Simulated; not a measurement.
Space group P6_3/mmc (No. 194). a = 3.069 Å, b = 3.069 Å, c = 18.632 Å, α = 90.00°, β = 90.00°, γ = 120.00°
| atom | site | symmetry | x | y | z |
| --- | --- | --- | --- | --- | --- |
| Ti | 2a | -3m. | 0.0000 | 0.0000 | 0.0000 |
| Ti | 4f | 3m. | 0.3333 | 0.6667 | 0.1271 |
| Al | 2b | -6m2 | 0.0000 | 0.0000 | 0.2500 |
| C | 4f | 3m. | 0.3333 | 0.6667 | 0.5694 |

Equation of state of this Ti$_{3}$AlC$_{2}$ structure (not necessarily the ground state), with shape and atoms relaxed at each volume where symmetry leaves them free. It has no gap at any of these volumes. All numbers below come from an electronic-structure code, DFT r2SCAN, scalar-relativistic, plane waves, PAW.

Cutoff 500 eV; k points 12×12×2 on the computed 12-atom cell (Γ-centred); Gaussian smearing, width 0.10 eV; no spin polarisation.

```csv
V (Å³/atom),E − E(largest V) (meV/atom),P (GPa)
11.145,63.66,28.07
11.525,7.75,19.33
11.905,-28.97,11.84
12.285,-49.27,5.44
12.665,-55.56,0.00
13.045,-49.89,-4.63
13.425,-34.07,-8.54
13.932,0.00,-12.77
```

Task: Fit a third-order Birch–Murnaghan equation to E(V).

Result: V0 = 12.67 Å³/atom, B0 = 167 GPa, B0' = 4.3.

Cost: 8 of the runs behind this (inputs of 12 atoms) needed 79 s to 4.4 min of wall time each (median 3.7 min), on 2 threads of Intel Xeon at 2.5 GHz (Skylake/Cascade Lake) or virtual AMD Turin (Zen 5). The hosts were shared, and the program was a development build.
